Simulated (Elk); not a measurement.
## Core levels of TiCl2

```xyz
3
Lattice="3.5274 0.0000 0.0000 -1.7637 3.0548 0.0000 0.0000 0.0000 6.8238" Properties=species:S:1:pos:R:3 pbc="T T T"
Ti    0.0000    0.0000    0.0000
Cl    1.7637    1.0183    5.3261
Cl    0.0000    2.0365    1.4977
```

Atom numbers follow the list: Ti1, Cl2, Cl3.

The cell is the one relaxed in the Materials Project (mp-28116), not relaxed further here; entries there can be hypothetical.

Runs of this kind can end on a higher state of the open shell or of the magnetic order, so this needn't be the ground state of the method.

Theory: DFT, PBE, all-electron APW+lo, Dirac cores, scalar-relativistic bands in Elk 11.2.3 with local patches.

Sampling and basis: a Γ-centred 11×11×5 k mesh, Fermi–Dirac smearing of 0.0816 eV, R·Kmax = 8 on the mean sphere radius, lmax = 10, spin-polarised from start moments Ti1 up, ending with a cell moment of 1.84 μB; Elk's stock basis has no local orbital for empty d or f shells, so empty levels can lie too high; no run of a second program bears this one out, and levels, gaps and moments can depend on Elk's basis and start.

Levels are Kohn–Sham eigenvalues in eV below the Fermi level. Cores are solved by the Dirac equation on point nuclei, without Breit or QED terms; the bands are scalar-relativistic. These are initial-state values: measured binding energies are usually larger (except deep s levels of the heaviest atoms), while splittings and shifts carry over better.

Ti1 (sphere radius 2.29 bohr, 20.10 e inside): 1s 4863.1, 2s 531.66, 2p1/2 442.85, 2p3/2 437.07

Task: List the core levels of Cl2.

Result: 1s 2746.7, 2s 248.40, 2p1/2 188.45, 2p3/2 186.75.

Task: What are the spin–orbit splittings of the core shells of Cl2?

Result: 2p 1.7 eV.

Cost: the Elk run behind this (3 atoms in its input) needed 15 min (wall time) on one thread (processor not recorded). The command was `OMP_NUM_THREADS=1 elk`.
